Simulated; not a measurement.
# CuNi: the cost of one run

Method: DFT PBEsol, scalar-relativistic, plane waves, PAW.

56 further runs of the same task are left out: 1 that didn't finish, 55 set aside as unsound or not needed.

### 1 The structure to begin with

Symmetry: Cmmm, No. 65, orthorhombic system. Conventional cell: a = 2.576 Å, b = 4.094 Å, c = 4.110 Å, α = 90.00°, β = 90.00°, γ = 90.00°. Cu (site symmetry mmm) has 6 Cu at 2.42 to 2.58 Å and 4 Ni at 2.43 Å as nearest neighbours. Around Ni (site symmetry mmm) lie 6 Ni at 2.42 to 2.58 Å and 4 Cu at 2.43 Å.

Coordinates:

```
Cu Ni
1.0
     1.28784   -2.04705    0.00000
     1.28784    2.04705    0.00000
     0.00000    0.00000    4.10966
Cu Ni
1 1
Direct
  0.50000 0.50000 0.50000
  0.00000 0.00000 0.00000
```

It goes back to an entry of the Materials Project, which need not be the stable form.

It is the result of an earlier relaxation at this level (volume 10.83 Å³/atom; gap on the mesh: none (metal)).

### 2 What is varied

The energy is mapped over volume and a fixed ferromagnetic moment.

First coordinate, volume per atom: 9 values from 8.88 to 12.78 Å³. Second coordinate, total spin moment of the cell, held fixed: 11 values from 0.0 to 1.0 μB.

Nothing else is relaxed (shape and fractional coordinates fixed). Points are written as (first, second).

### 3 Grid point (8.88 Å³, 0.6 μB)

input.yaml reads:

```yaml
crystal:
  lattice:
    - [1.2054058079, -1.9160150371, 0.0]
    - [1.2054058079, 1.9160150371, 0.0]
    - [0.0, 0.0, 3.846594064]
  atoms:
    - { symbol: Cu, position: [0.5, 0.5, 0.5] }
    - { symbol: Ni, position: [0.0, 0.0, 0.0], spin: 0.6 }
basis:
  ecutwfc: 520.0
kpoints:
  mp_grid: { grid: [22, 22, 12] }
hamiltonian:
  xc: pbesol
scf:
  occupations: { method: gaussian, width: 0.15 }
  lower_state_search: "off"
output:
  forces: true
  stress: true
  eigenvalues: true
  populations: true
magnetization:
  spin_polarized: true
  initial_magnetization: 0.6
  spin_locking: { lock_magnetization: hard }
```

Launch:

```console
> dft run input.yaml --threads 4 --pin off --max-ram 8192MiB --backend cpu --events-out ev --progress --plain --runs-dir out
```

Q: Estimate wall time and peak memory on 4 threads of Intel Xeon 6975P-C (Granite Rapids), shared host.

About 16 s, with a peak of 1 GiB.
